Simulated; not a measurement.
Rigid cleavage in TaRu

These are results of DFT PBEsol, scalar-relativistic, plane waves, PAW, not measurements. The runs took a 420 eV cutoff, a Γ-centred 19×19×7 mesh and Gaussian smearing (0.15 eV). Spin–orbit coupling is left out, which can shift energies with elements as heavy as these. No spin polarisation. Energies are free energies at this smearing, counted from the undisturbed cell; pressure is positive in compression.

The starting cell (relaxed at this level; with this scan's settings it stands at 0.1 GPa; it needn't be the usual structure):

```
Ta Ru
1.0
     0.00000   -3.13981    0.00000
     0.00000    0.00000   -3.13981
     9.41942    0.00000    0.00000
Ta Ru
3 3
Direct
  0.50000 0.50000 0.08332
  0.50000 0.50000 0.41665
  0.50000 0.50000 0.74998
  0.00000 0.00000 0.24998
  0.00000 0.00000 0.58332
  0.00000 0.00000 0.91665
```

The cut lies on the cell's a–b face, a (1 0 0) plane (indices in the standard cell, whose axes needn't be the Cartesian ones shown) of area 9.86 Å², between layers 1.57 Å apart. Vector c is lengthened by d along the normal with the atoms' Cartesian places fixed: one unrelaxed cut a cell. The cell is metallic on the mesh throughout.

```
d (Å) energy (J/m²)
-0.30           0.58
 0.00           0.00
 0.25           0.19
 0.50           0.72
 1.00           2.29
 1.50           3.86
 2.00           5.00
 3.00           6.18
 4.50           6.66
 6.00           6.70
```

Q: Predict the traction dE/dd (GPa) at each point.

A:
```tsv
d (Å)	traction dE/dd (GPa)
-0.30	-47.9
0.00	-0.1
0.25	15.1
0.50	26.3
1.00	33.7
1.50	27.6
2.00	18.3
3.00	6.8
4.50	0.9
6.00	0.1
```

Cost: 10 runs of about 11 core-minutes in all, on Intel Xeon 6975P-C (Granite Rapids) (shared hosts).